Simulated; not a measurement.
Runs of the program on EuFe2As2. It takes space group Fmmm (No. 69, orthorhombic). The conventional cell has a = 5.498 Å, b = 5.555 Å, c = 12.059 Å, α = 90.00°, β = 90.00°, γ = 90.00°. Around Eu (site symmetry mmm) lie 8 As at 3.21 to 3.23 Å and 8 Fe at 3.59 Å. As (site symmetry mm2) is surrounded by 4 Fe at 2.38 Å. Fe (site symmetry 222) has 4 As at 2.38 Å as nearest neighbours.

```tsv
task	level	spin	cell	k mesh	smearing	points for each segment of the path	gap on the mesh (eV)	pressure (GPa)	moment (μB)	relaxed volume (Å³/atom)	largest force (eV/Å)
relaxation of cell and atoms	PBEsol	collinear, ferromagnetic start	relaxed	7 × 7 × 7	fermi-dirac 0.05 eV	-	-	0.0	6.79	16.02	-
single point	PBE	collinear, ferromagnetic start	as given	7 × 7 × 7	gaussian 0.015 eV	-	none	-6.0	8.39	-	0.79
relaxation of cell and atoms	PBE	collinear, ferromagnetic start	relaxed	7 × 7 × 7	fermi-dirac 0.05 eV	-	none	0.0	6.80	17.02	-
band structure	PBE	non-collinear, ferromagnetic start, SOC	as given	5 × 5 × 5	fermi-dirac 0.05 eV	14	none	-5.8	(a)	-	0.63
relaxation of cell and atoms	BLYP+D4	collinear, ferromagnetic start	relaxed	7 × 7 × 7	fermi-dirac 0.05 eV	-	-	0.0	(b)	17.02	-
```

Alike in all rows: potentials or basis built-in PAW; cutoff (eV) 420.

Task: Estimate the missing entries.

Result: (a) 8.49; (b) 6.78.

Caveats: without U or exact exchange the f levels are misplaced, which can close gaps and shift moments and volumes; spin-orbit coupling is left out, which moves the levels of the heavy elements (some runs); the plane-wave basis is chosen anew once the cell has moved, so the energies of steps on either side of that aren't comparable (some runs); the PAW data sets come from PBE, with cores solved anew for the run's functional, which leaves a small shift of forces and pressure (some runs); the volume moved by -13 % from the deposited cell, more than functionals usually miss (some runs); the thresholds are loose for stress (some runs).

A k mesh can miss the band edges, and rows without SOC leave out spin-orbit coupling on As, Eu.

A gap of «none» marks a metal or a gap under the smearing width.

Wall times with 5 atoms in the input: PBE single point, 76 s; PBE cell relaxation, 92 s; BLYP+D4 cell relaxation, 2.4 min; PBE band structure with spin-orbit coupling, 4 min; PBEsol cell relaxation, 4.4 min. They ran on 2 threads of various AMD EPYC and Intel Xeon processors. Launch command: `dft run input.yaml --threads 2 --pin off --max-ram 5632MiB --backend cpu --events-out ev --progress --plain --runs-dir out`. This isn't a like-for-like benchmark. The hosts were shared, and the program was a development build.
